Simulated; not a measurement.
# 17O NMR of the central transition in SiO2

Cell: a Materials Project structure (computed, not necessarily an observed phase).

Space group P2_1 (No. 4); a = 5.1868, b = 8.4647, c = 5.2265 Å, β = 119.22°.

```
site  Wyckoff  site symmetry       x       y       z
 Si1       2a              1  0.6224  0.9388  0.3524
 Si3       2a              1  0.2891  0.0636  0.6857
  O5       2a              1  0.9386  0.0266  0.5291
  O7       2a              1  0.4408  0.0122  0.0264
  O8       2a              1  0.5637  0.4651  0.4762
  O9       2a              1  0.3335  0.2511  0.6660
```

One atom of each set is listed.

Computed with an electronic-structure code: DFT, PBE, plane waves and PAW, scalar-relativistic, 420 eV cutoff, Γ-centred 4×3×4 k-points, Fermi–Dirac smearing 0.02 eV.

17O has I = 5/2 and Q = -25.58 mb (Pyykkö 2018); at 23.5 T its Larmor frequency is ν₀ = 135.7 MHz. Only the quadrupole interaction is simulated: positions count from each site's isotropic chemical shift, and J coupling is left out, as are shift anisotropy and dipolar coupling, which fast spinning averages.

Q: What does the 17O spectrum (fast magic-angle spinning) show for each site?

A: 

| site | first shell | C_Q (MHz) | η | P_Q (MHz) | δ_QIS (ppm) | breadth (kHz) |
| --- | --- | --- | --- | --- | --- | --- |
| O5 | 2 Si at 1.62 Å, angle 162° | -6.48 | 0.05 | 6.48 | -13.7 | 4.04 |
| O7 | 2 Si at 1.62 Å, angle 170° | -6.58 | 0.02 | 6.58 | -14.1 | 4.13 |
| O8 | 2 Si at 1.62 Å, angle 157° | -6.36 | 0.08 | 6.37 | -13.2 | 3.94 |
| O9 | 2 Si at 1.61 Å, angle 180° | -6.60 | 0.00 | 6.60 | -14.2 | 4.14 |

δ_QIS = −(ν_Q²/30ν₀²)[I(I+1) − 3/4](1 + η²/3) × 10⁶ ppm with ν_Q = 3|C_Q|/[2I(2I−1)]; it falls as 1/B₀² in ppm, and the breadth as 1/B₀ in kHz.

At O5, O7, O8 and O9 V_zz points along the line of its two bonds (within 1°) in each case.

The run behind this (12 atoms in its input) needed 2.8 s (wall time) on 4 threads of AMD EPYC 9R45 (Zen 5), with a peak memory of 0.59 GiB. Command: `dft run input.yaml --threads 4 --pin off --max-ram 8192MiB --backend cpu --events-out ev --progress --plain --runs-dir out`. The host was shared, so the time is rough. The program was a development build.
